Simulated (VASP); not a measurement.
**WO2: single point with PBE**

The system is WO2.

```xyz
12
Lattice="5.5635 0.0000 0.0000 0.0000 4.8986 0.0000 -2.8701 0.0000 4.8834" Properties=species:S:1:pos:R:3 pbc="T T T"
W     3.4643    2.4062    1.3859
W     0.6641    4.8555    1.0558
W    -0.7710    2.4924    3.4975
W     2.0293    0.0431    3.8276
O     2.2210    0.9704    1.9944
O     1.9074    3.4197    0.4473
O     0.4723    3.9282    2.8890
O     0.7859    1.4789    4.4361
O     3.1489    3.5329    3.0311
O    -1.8906    1.0836    4.2940
O    -0.4555    1.3657    1.8523
O     4.5839    3.8150    0.5894
```

```
Program                : VASP 6.6.1
Task                   : single point
Functional             : PBE
Potentials or basis    : VASP PAW PBE potentials, release 64 (W_sv, O)
Cutoff                 : 520 eV
k mesh                 : 6 × 6 × 6
Occupations            : fermi-dirac, width 0.05 eV
Spin                   : no spin polarisation
Further INCAR settings : ALGO = Normal; EDIFF = 1e-07; NBANDS = 64
```

| Item | Value |
| --- | --- |
| Pressure | 8.3 GPa |
| Largest force | 0.267 eV/Å |
| Band gap on the k mesh | none (metal or under the smearing width) |

Forces in eV/Å, atoms in the order of the input:
```
W    0.066  0.241  0.096
W   -0.066  0.241 -0.096
W   -0.066 -0.241 -0.096
W    0.066 -0.241  0.096
O   -0.016  0.025 -0.094
O    0.016  0.025  0.094
O    0.016 -0.025  0.094
O   -0.016 -0.025 -0.094
O   -0.046  0.022  0.019
O    0.046  0.022 -0.019
O    0.046 -0.022 -0.019
O   -0.046 -0.022  0.019
```

Stress tensor (GPa, compression positive):
```
 8.15  0.00 -0.77
 0.00  8.70  0.00
-0.77  0.00  8.01
```

Levels at points of the mesh, in eV from the Fermi level:
```tsv
k point	band 49	band 50	band 51	band 52	band 53	band 54	band 55	band 56
(0.00, 0.00, 0.00)	-2.25	-1.92	-1.20	-1.18	-0.35	1.27	1.40	1.51
(0.50, 0.00, 0.00)	-1.57	-1.37	-0.71	-0.29	-0.11	0.69	1.19	2.04
(0.00, 0.50, 0.00)	-1.41	-1.41	-0.05	-0.05	0.49	0.49	1.68	1.68
(0.50, 0.50, 0.00)	-1.49	-1.49	-0.45	-0.45	0.71	0.71	1.52	1.52
(0.00, 0.00, 0.50)	-1.52	-1.52	-0.41	-0.41	0.28	0.28	1.39	1.39
(0.50, 0.00, 0.50)	-1.40	-1.40	0.52	0.52	0.95	0.95	1.65	1.65
(0.00, 0.50, 0.50)	-1.50	-1.50	-0.61	-0.61	1.02	1.02	1.46	1.46
(0.50, 0.50, 0.50)	-2.10	-2.10	-1.27	-1.27	1.39	1.39	1.55	1.55
```

It took 11 min on 1 thread of Intel(R) Xeon(R) Platinum 8375C CPU @ 2.90GHz (Ice Lake), with other jobs on the host, peak memory 0.56 GiB.

The run has no spin-orbit coupling, so splittings on W are missing.
